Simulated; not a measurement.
# TiRh under changes of volume

One of the cells (15.116 Å³/atom); the others are scaled copies at fixed shape and fractional positions:

```
CELL_PARAMETERS angstrom
3.11520 0.00000 0.00000
0.00000 3.11520 0.00000
0.00000 0.00000 3.11520
ATOMIC_POSITIONS crystal
Rh 0.00000 0.00000 0.00000
Ti 0.50000 0.50000 0.50000
```

The cell comes from a database or a generator and needn't be the stable form of this composition.

| Property | Result |
| --- | --- |
| Program | unnamed code |
| Functional | HSE06 |
| Potentials or basis | built-in PAW |
| Cutoff | 420 eV (not typed: the program's choice for these potentials) |
| k mesh | 6 × 6 × 6 |
| Occupations | fermi-dirac, width 0.05 eV |
| Spin | no spin polarisation |

```csv
volume (Å³/atom),energy over the lowest point (meV/atom),pressure (GPa)
14.209,9.48,7.2
14.511,0.34,2.3
14.813,0.00,-2.1
15.116,7.60,-6.0
15.418,22.35,-9.5
15.720,?,?
16.023,70.28,-15.5
```

Problem. What does the run at 15.720 Å³/atom give?

Solution. Energy over the lowest point 43.46 meV/atom; pressure -12.7 GPa.

Worked out: A Birch-Murnaghan fit of order 3 (a polynomial in V^(-2/3)) to the other rows has its minimum at 14.67 Å³/atom with B0 = V·E''(V) = 214 GPa and B' = 4.3. It gives 43.40 meV/atom at 15.720 Å³/atom, against the run's 43.46, and -dE/dV = -12.7 GPa, against -12.7.

Energies are extrapolated to zero smearing.

Caveats: the PAW data sets come from PBE, with cores solved anew for the run's functional, which leaves a small shift of forces and pressure; the thresholds are loose for stress.

Time and hardware: 7 timed runs behind this (HSE06 single point; inputs of 2 atoms) took 18 to 38 s of wall time each (median 24 s), on one NVIDIA H100 GPU, with 2 threads of AMD EPYC 7R13 (Zen 3). The hosts were shared, and the program was a development build.
